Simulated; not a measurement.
# Cu8O: a trial structure relaxed

Aim: relax Cu8O from this start, structure listed in a database for this formula (Amm2, No. 38), and see where it ends.

Program: an electronic-structure code. Level of theory: DFT PBE, scalar-relativistic, plane waves, PAW. These are calculated values, not measurements.

It takes space group Amm2 (No. 38, orthorhombic). Conventional cell: a = 5.363 Å, b = 5.515 Å, c = 7.301 Å, α = 90.00°, β = 90.00°, γ = 90.00°. Cu (site symmetry m) has 1 O at 1.85 Å as nearest neighbours. Cu (site symmetry m) is surrounded by 12 Cu at 2.52 to 2.79 Å. Cu (site symmetry m) has 12 Cu at 2.52 to 2.84 Å as nearest neighbours. Cu (site symmetry m) has 1 O at 1.90 Å as nearest neighbours. O (site symmetry mm2) is surrounded by 4 Cu at 1.85 to 1.90 Å.

Coordinates:

```xyz
9
Lattice="5.3633 0.0000 0.0000 0.0000 2.7576 3.6503 0.0000 -2.7576 3.6503" Properties=species:S:1:pos:R:3 pbc="T T T"
Cu    0.0000    1.1644    2.6192
Cu    0.0000   -1.1644    2.6192
Cu    2.6817    1.3973    2.7904
Cu    2.6817   -1.3973    2.7904
Cu    1.4210    0.0000    4.5481
Cu    3.9423    0.0000    4.5481
Cu    3.8406    0.0000    1.0416
Cu    1.5227    0.0000    1.0416
O     0.0000    0.0000    7.2037
```

The structure above is the start of the run; the results belong to its end.

Formation energies count from the elements, computed with the same settings in runs not shown here.

```
                          quantity                                                                      value
               cell (conventional)  a = 6.220 Å, b = 6.300 Å, c = 5.496 Å, α = 90.00°, β = 90.00°, γ = 90.00°
                       space group                                                              Cmmm (No. 65)
                            volume                                                              11.96 Å³/atom
                   gap on the mesh                                                               none (metal)
formation energy from the elements                                                             -0.013 eV/atom
```

The structure ended in another space group than at the start: Amm2 to Cmmm. With -0.01 eV/atom it lies under the elements, which doesn't yet make it stable against other compounds of them. A spin-polarised run here lost its starting moments, which speaks against magnetism, though one start doesn't rule it out.

**Question.** Which input and command would start the relaxation behind these results?

A: The one used for the relaxation. It is one of several that fit.

Input file input.yaml:

```yaml
crystal:
  lattice:
    - [5.363335, 0.0, 0.0]
    - [0.0, 2.757636, 3.65026]
    - [0.0, -2.757636, 3.65026]
  atoms:
    - { symbol: Cu, position: [0.0, 0.569879, 0.147648] }
    - { symbol: Cu, position: [0.0, 0.147648, 0.569879] }
    - { symbol: Cu, position: [0.5, 0.635565, 0.128865] }
    - { symbol: Cu, position: [0.5, 0.128865, 0.635565] }
    - { symbol: Cu, position: [0.264951, 0.622987, 0.622987] }
    - { symbol: Cu, position: [0.735049, 0.622987, 0.622987] }
    - { symbol: Cu, position: [0.716091, 0.142668, 0.142668] }
    - { symbol: Cu, position: [0.283909, 0.142668, 0.142668] }
    - { symbol: O, position: [0.0, 0.986733, 0.986733] }
basis:
  ecutwfc: 420
kpoints:
  mp_grid: { grid: [8, 8, 8] }
hamiltonian:
  xc: pbe
scf:
  occupations: { method: gaussian, width: 0.1 }
output:
  forces: true
  stress: true
  eigenvalues: true
relax:
  adjacent_minimum: "off"
  f_tol: 0.01
  max_steps: 80
  cell: { stress_tol: 0.05 }
```

Started as:

```console
$ dft run input.yaml --threads 4 --pin off --max-ram 10240MiB --backend cpu --events-out ev --progress --plain --runs-dir out
```

Wall times with 9 atoms in the input: PBE single point, 27 s; PBE cell relaxation, 7.6 min. They ran on 4 threads of Arm Neoverse V2. The times give a sense of scale, and aren't a controlled comparison. The hosts were shared with other jobs. The program was a development build.
